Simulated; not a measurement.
What moves the field gradients of CuS?

Cell of run 1: a structure deposited in the COD, atoms as given.

Space group Cmcm (No. 63); a = 3.7630, b = 6.5680, c = 16.2250 Å.

| site | Wyckoff | site symmetry | x | y | z |
| --- | --- | --- | --- | --- | --- |
| Cu1 | 4c | m2m | 0.5000 | 0.8623 | 0.2500 |
| Cu3 | 8f | m.. | 0.5000 | 0.8372 | 0.6070 |
| S7 | 4c | m2m | 0.5000 | 0.8068 | 0.7500 |
| S9 | 8f | m.. | 0.5000 | 0.5008 | 0.5627 |

One atom of each set is listed; the run and its k-mesh use a cell of 12 atoms with edges of 3.78, 3.78, 16.23 Å.

Relaxed positions (PBE, cell held):

Cu1 (0.5000, 0.8936, 0.2500)
Cu3 (0.5000, 0.8430, 0.6082)
S7 (0.5000, 0.7755, 0.7500)
S9 (0.5000, 0.5081, 0.5650)

All runs are DFT with the program (plane waves and PAW, scalar-relativistic unless spin–orbit coupling is named, Γ-centred meshes, Fermi–Dirac smearing where given) in this cell. Start moments of run 1 as typed (μB): 1 on each Cu, none on the rest.

Run 1: PBE, parallel start moments, atoms as given; 420 eV, 14×14×3 k-points, smearing 0.05 eV.
Run 2: PBE, parallel start moments, atoms relaxed; 420 eV, 14×14×3 k-points, smearing 0.05 eV.
Run 3: r2SCAN, parallel start moments, at the relaxed atoms; 500 eV, 14×14×3 k-points, smearing 0.05 eV.
Run 4: LDA, parallel start moments, at the relaxed atoms; 420 eV, 14×14×3 k-points, smearing 0.05 eV.

```tsv
run	Cu1 V_zz (η)	Cu3 V_zz (η)	S7 V_zz (η)	S9 V_zz (η)
1	4.54 (0.04)	-0.66 (0.82)	1.09 (0.20)	18.48 (0.02)
2	?	?	?	?
3	5.40 (0.13)	0.92 (0.41)	-0.70 (0.17)	19.98 (0.05)
4	4.12 (0.21)	0.73 (0.39)	-0.96 (0.68)	18.94 (0.05)
```

V_zz in 10²¹ V/m².

Question: Estimate the row of run 2.

Answer: Cu1: 4.24 (0.21); Cu3: 0.77 (0.43); S7: -0.94 (0.64); S9: 19.30 (0.05). It lies nearest to run 4, from whose tensors on these sites it differs by 0.36 at most (largest principal value of the difference, on S9). Taken one at a time, the positions of the atoms (as given or relaxed) move the tensors on these sites by up to 1.71 (largest principal value of the change, on S9), the functional (between the two that differ most) by 1.28 (Cu1). Without a gap such differences can lie within the error of the k-mesh, so this order isn't firm. On some sites the largest principal value moves to another axis from run to run, and the sign of V_zz can flip with it.

In run 3 the program didn't check the stability of the electronic state in full, so a lower one may lie near. In runs 1, 2, 3, 4 there is no gap above 0.1 eV, so the gradients can move by 10 % or more with the k-mesh. In runs 1, 2, 3, 4 the start moments die out. In run 1 the atoms aren't at the calculated equilibrium (largest force 1.0 eV/Å). The cell isn't the equilibrium one in run 4 (calculated pressure -6 GPa), and the entry's cell may itself be off.

Cost: 4 timed runs behind this (inputs of 12 atoms) took 77 s to 5 min of wall time each, on 4 threads of Intel Xeon 6975P-C (Granite Rapids). Launch command: `dft run input.yaml --threads 4 --pin off --max-ram 8192MiB --backend cpu --events-out ev --progress --plain --runs-dir out`. The hosts were shared, so the times are rough. The program was a development build.
